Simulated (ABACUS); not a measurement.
AgO under changes of volume

One of the cells (13.963 Å³/atom); the others are scaled copies at fixed shape and fractional positions:

```
Ag O
1.0
     0.00000    2.40800    2.40800
     2.40800    0.00000    2.40800
     2.40800    2.40800    0.00000
Ag O
1 1
Cartesian
  0.0000 0.0000 0.0000
  3.6120 3.6120 3.6120
```

| Item | Value |
| --- | --- |
| Program | ABACUS 3.10.1 |
| Functional | PBE |
| Potentials or basis | PseudoDojo NC SR 0.4.1 PBE standard |
| Cutoff | 1361 eV |
| Density cutoff | 5442 eV |
| Basis | DZP LCAO (the cutoffs set its grid) |
| k mesh | 10 × 10 × 10 |
| Occupations | fermi-dirac, width 0.05 eV |
| Spin | no spin polarisation |

```csv
volume (Å³/atom),energy over the lowest point (meV/atom),pressure (GPa)
13.125,207.27,31.8
13.404,155.98,27.2
13.683,?,?
13.963,75.51,19.3
14.242,45.01,15.9
14.521,19.95,12.9
14.800,0.00,10.2
```

Problem. What does the run at 13.683 Å³/atom give?

Solution. Energy over the lowest point 112.24 meV/atom; pressure 23.0 GPa.

Worked out: A Birch-Murnaghan fit of order 3 (a polynomial in V^(-2/3)) to the other rows has no minimum within the range. It gives 112.37 meV/atom at 13.683 Å³/atom, against the run's 112.24, and -dE/dV = 23.0 GPa, against 23.0.

Energies are extrapolated to zero smearing.

Caveats: the atomic orbitals were generated for these runs and aren't a published set; the basis of atomic orbitals isn't converged, which shifts pressures, moduli and gaps; an odd number of electrons without spin polarisation forces a metal; a magnetic or distorted state may lie lower.

Timing: 7 timed runs behind this (PBE equation of state; inputs of 2 atoms) needed 5.2 to 6.1 s of wall time each (median 5.6 s), on 4 MPI ranks of AMD EPYC 7B13 (Zen 3). Launch command: `OMP_NUM_THREADS=1 mpirun -np 4 abacus > log`. The hosts were shared, so the times are rough.
